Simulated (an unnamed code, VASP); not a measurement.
## One calculation of CaSe, two programs

```
CELL_PARAMETERS angstrom
0.00000 3.30000 3.30000
3.30000 0.00000 3.30000
3.30000 3.30000 0.00000
ATOMIC_POSITIONS crystal
Se 0.25606 0.24365 0.24714
Ca 0.99274 0.00737 0.99685
```

Change from the starting cell: atoms moved at random, drawn with an rms of 0.05 Å.

Alike in both runs: task single point; functional PBE; k mesh 7 × 7 × 7; occupations fermi-dirac, width 0.05 eV; no spin polarisation.

|  | VASP | unnamed code |
| --- | --- | --- |
| version | VASP 6.6.1 | unnamed code |
| potentials or method | VASP PAW PBE potentials, release 64 (Se, Ca_sv) | unnamed-code PAW |
| plane-wave cutoff (eV) | 520 | 420 |
| valence electrons in the cell | 16 | 26 |

The unnamed code gave:

* gap on the k mesh at the Fermi level (eV): 3.12
* least direct gap on the mesh (eV): 3.19
* pressure (GPa): -0.1
* largest component of the traceless stress (GPa): 0.51
* rms of the force components (eV/Å): 0.136

Q: What did VASP give for the same quantities?

A: gap on the k mesh at the Fermi level (eV): 3.12; least direct gap on the mesh (eV): 3.19; pressure (GPa): 0.0; largest component of the traceless stress (GPa): 0.52; rms of the force components (eV/Å): 0.137.

Atom by atom the forces differ by 0.002 eV/Å (rms over components). The two sets of potentials don't hold the same shells in valence.

Caveats: an odd mesh through Γ misses points on the zone boundary, where band edges often lie (VASP); odd divisions of the mesh miss points on the zone boundary, where band edges often lie, so the gap on the mesh can be too wide (unnamed code).

Cost of the runs:

- unnamed code: 8.1 s of wall time on 2 threads of an Arm Neoverse V2, started by `dft run input.yaml --threads 2 --pin off --max-ram 5120MiB --backend cpu --events-out ev --progress --plain --runs-dir out`.

Each run was timed once on a shared host, so it is rough. A run may also have computed things that aren't shown. The unnamed code was a development build.
